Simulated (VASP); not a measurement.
# LiAlH4 (Pnma) in VASP: further runs, part 2 of 2

VASP 6.6.1. Earlier steps stand in the parts before.

## (3) Electric field gradients, r2SCAN

Contents of POSCAR:

```
LiAlH4
1.0
    6.5510900000      0.0000000000      0.0000000000
    0.0000000000      5.4026740000      0.0000000000
    0.0000000000      0.0000000000      6.7763950000
Li Al H
4 4 16
Direct
    0.2460120000      0.2500000000      0.2470550000
    0.7460120000      0.2500000000      0.2529450000
    0.7539880000      0.7500000000      0.7529450000
    0.2539880000      0.7500000000      0.7470550000
    0.5088570000      0.2500000000      0.8269210000
    0.0088570000      0.2500000000      0.6730790000
    0.4911430000      0.7500000000      0.1730790000
    0.9911430000      0.7500000000      0.3269210000
    0.3029190000      0.2500000000      0.9637420000
    0.8029190000      0.2500000000      0.5362580000
    0.6970810000      0.7500000000      0.0362580000
    0.1970810000      0.7500000000      0.4637420000
    0.7121730000      0.2500000000      0.9661140000
    0.2121730000      0.2500000000      0.5338860000
    0.2878270000      0.7500000000      0.0338860000
    0.7878270000      0.7500000000      0.4661140000
    0.4926640000      0.0147430000      0.2916550000
    0.9926640000      0.4852570000      0.2083450000
    0.5073360000      0.5147430000      0.7083450000
    0.0073360000      0.9852570000      0.7916550000
    0.5073360000      0.9852570000      0.7083450000
    0.0073360000      0.5147430000      0.7916550000
    0.4926640000      0.4852570000      0.2916550000
    0.9926640000      0.0147430000      0.2083450000
```

Contents of INCAR.step1:

```
PREC = Accurate
ENCUT = 520
ISMEAR = -1
SIGMA = 0.02
LREAL = Auto
LASPH = T
NELM = 80
NBANDS = 38
GGA = PE
ALGO = Normal
EDIFF = 1E-4
LWAVE = T
LCHARG = F
```

Contents of INCAR.step2:

```
PREC = Accurate
ENCUT = 520
EDIFF = 1E-8
ISMEAR = -1
SIGMA = 0.02
LREAL = Auto
LASPH = T
NELM = 80
ALGO = Normal
ISIF = 2
LWAVE = F
LCHARG = F
METAGGA = R2SCAN
LMIXTAU = T
LEFG = T
NBANDS = 38
ISTART = 1
```

Contents of KPOINTS:

```
Automatic mesh
0
Gamma
  4 5 4
```

Potentials or basis: VASP PAW PBE potentials, release 64 (Li_sv, Al, H).

Started as:

```
> cat potpaw_PBE.64/Li_sv/POTCAR potpaw_PBE.64/Al/POTCAR potpaw_PBE.64/H/POTCAR > POTCAR
> cp INCAR.step1 INCAR
> mpirun -np 1 vasp_std > vasp.out
> cp INCAR.step2 INCAR
> mpirun -np 1 vasp_std > vasp.out
```

OUTCAR:

```text
PREC = Accurate
   ENCUT = 520
   EDIFF = 1E-8
   ISMEAR = -1
   LREAL = Auto
   LASPH = T
   NELM = 80
   ISIF = 2
   METAGGA = R2SCAN
   ISTART = 1

 ion  position               nearest neighbor table
   1  0.246  0.250  0.247-
   2  0.746  0.250  0.253-
   3  0.754  0.750  0.753-
   4  0.254  0.750  0.747-
   5  0.509  0.250  0.827-  13 1.63   9 1.64  19 1.64  21 1.64
   6  0.009  0.250  0.673-  14 1.63  10 1.64  20 1.64  22 1.64
   7  0.491  0.750  0.173-  15 1.63  11 1.64  17 1.64  23 1.64
   8  0.991  0.750  0.327-  16 1.63  12 1.64  18 1.64  24 1.64
   9  0.303  0.250  0.964-   5 1.64
  10  0.803  0.250  0.536-   6 1.64
  11  0.697  0.750  0.036-   7 1.64
  12  0.197  0.750  0.464-   8 1.64
  13  0.712  0.250  0.966-   5 1.63
  14  0.212  0.250  0.534-   6 1.63
[... 8 lines left out ...]
  23  0.493  0.485  0.292-   7 1.64
  24  0.993  0.015  0.208-   8 1.64

  LATTYP: Found a simple orthorhombic cell.
 ALAT       =     5.4026740000
 B/A-ratio  =     1.2125643709
 C/A-ratio  =     1.2542668686

  Lattice vectors:

 A1 = (   0.0000000000,  -5.4026740000,   0.0000000000)
 A2 = (   6.5510900000,   0.0000000000,   0.0000000000)
 A3 = (   0.0000000000,   0.0000000000,   6.7763950000)

[... 1122 lines left out ...]
  free  energy   TOTEN  =       -96.2290854442 eV

  energy  without entropy=      -96.2290854442  energy(sigma->0) =      -96.22908544

 Electric field gradients (V/A^2)
---------------------------------------------------------------------
 ion       V_xx      V_yy      V_zz      V_xy      V_xz      V_yz
---------------------------------------------------------------------
   1      -0.000     0.350    -0.350    -0.000     0.018     0.000
   2      -0.000     0.350    -0.350     0.000    -0.018     0.000
   3      -0.000     0.350    -0.350    -0.000     0.018    -0.000
   4      -0.000     0.350    -0.350     0.000    -0.018    -0.000
   5      -3.964    -9.112    13.076    -0.000    -1.490     0.000
   6      -3.964    -9.112    13.076     0.000     1.490     0.000
[... 16 lines left out ...]
  23      -3.312     6.077    -2.765    -0.015     0.079    -5.203
  24      -3.312     6.077    -2.765     0.015    -0.079    -5.203
---------------------------------------------------------------------

 Electric field gradients after diagonalization (V/A^2)
 (convention: |V_zz| > |V_xx| > |V_yy|)
----------------------------------------------------------------------
 ion       V_xx      V_yy      V_zz     asymmetry (V_yy - V_xx)/ V_zz
----------------------------------------------------------------------
   1       0.350     0.001    -0.351       0.995
   2       0.350     0.001    -0.351       0.995
   3       0.350     0.001    -0.351       0.995
   4       0.350     0.001    -0.351       0.995
   5      -9.112    -4.094    13.205       0.380
   6      -9.112    -4.094    13.205       0.380
[... 16 lines left out ...]
  23      -5.174    -3.310     8.484       0.220
  24      -5.174    -3.310     8.484       0.220
----------------------------------------------------------------------

           NMR quadrupolar parameters

 Cq : quadrupolar parameter    Cq=e*Q*V_zz/h
 eta: asymmetry parameters     (V_yy - V_xx)/ V_zz
 Q  : nuclear electric quadrupole moment in mb (millibarn)
----------------------------------------------------------------------
 ion       Cq(MHz)       eta       Q (mb)
----------------------------------------------------------------------
   1      -0.001       0.995       1.000
   2      -0.001       0.995       1.000
   3      -0.001       0.995       1.000
   4      -0.001       0.995       1.000
   5       0.032       0.380       1.000
   6       0.032       0.380       1.000
[... 16 lines left out ...]
  23       0.021       0.220       1.000
  24       0.021       0.220       1.000
----------------------------------------------------------------------
```

OUTCAR.step1:

```text
PREC = Accurate
   ENCUT = 520
   ISMEAR = -1
   LREAL = Auto
   LASPH = T
   NELM = 80
[... 1137 lines left out ...]
      3.33357      1.35067      5.60354        -0.046358      0.000000     -0.002322
      0.05802      1.35067      4.56105        -0.046358     -0.000000      0.002322
[... 16 lines left out ...]
      3.22749      2.62169      1.97637         0.006599     -0.012873      0.007307
      6.50303      0.07965      1.41183         0.006599      0.012873     -0.007307
 -----------------------------------------------------------------------------------
    total drift:                               -0.000000     -0.000000      0.000000

  FREE ENERGIE OF THE ION-ELECTRON SYSTEM (eV)
  ---------------------------------------------------
  free  energy   TOTEN  =       -79.7633161940 eV

  energy  without entropy=      -79.7633161939  energy(sigma->0) =      -79.76331619
```

Wall time 25 min (1 thread of Intel Xeon Platinum 8259CL at 2.50GHz (Skylake/Cascade Lake), shared host); peak memory 0.43 GiB.

Results:

```yaml
Free_energy: -96.2291 eV
Largest_force: 0.159 eV/Å
Band_gap_on_the_k_mesh: 4.52 eV
```

Forces on the atoms (eV/Å):
```
Li  -0.034  0.000  0.049
Li  -0.034  0.000 -0.049
Li   0.034  0.000 -0.049
Li   0.034  0.000  0.049
Al  -0.051  0.000  0.005
Al  -0.051  0.000 -0.005
Al   0.051  0.000 -0.005
Al   0.051  0.000  0.005
H    0.128  0.000 -0.094
H    0.128  0.000  0.094
H   -0.128  0.000  0.094
H   -0.128  0.000 -0.094
H   -0.132  0.000 -0.084
H   -0.132  0.000  0.084
H    0.132  0.000  0.084
H    0.132  0.000 -0.084
H    0.006 -0.100 -0.070
H    0.006  0.100  0.070
H   -0.006 -0.100  0.070
H   -0.006  0.100 -0.070
H   -0.006  0.100  0.070
H   -0.006 -0.100 -0.070
H    0.006  0.100 -0.070
H    0.006 -0.100  0.070
```

Electric field gradients, principal values (V/Å²):
```tsv
atom	Vxx	Vyy	Vzz
1 Li	0.001	0.350	-0.351
2 Li	0.001	0.350	-0.351
3 Li	0.001	0.350	-0.351
4 Li	0.001	0.350	-0.351
5 Al	-4.094	-9.112	13.205
6 Al	-4.094	-9.112	13.205
7 Al	-4.094	-9.112	13.205
8 Al	-4.094	-9.112	13.205
9 H	-3.972	-5.508	9.480
10 H	-3.972	-5.508	9.480
11 H	-3.972	-5.508	9.480
12 H	-3.972	-5.508	9.480
13 H	-3.860	-5.539	9.399
14 H	-3.860	-5.539	9.399
15 H	-3.860	-5.539	9.399
16 H	-3.860	-5.539	9.399
17 H	-3.310	-5.174	8.484
18 H	-3.310	-5.174	8.484
19 H	-3.310	-5.174	8.484
20 H	-3.310	-5.174	8.484
21 H	-3.310	-5.174	8.484
22 H	-3.310	-5.174	8.484
23 H	-3.310	-5.174	8.484
24 H	-3.310	-5.174	8.484
```

Caveat: the PAW data sets were made with another functional, which shifts forces and pressure a little; an odd mesh through Γ misses points on the zone boundary, where band edges often lie.
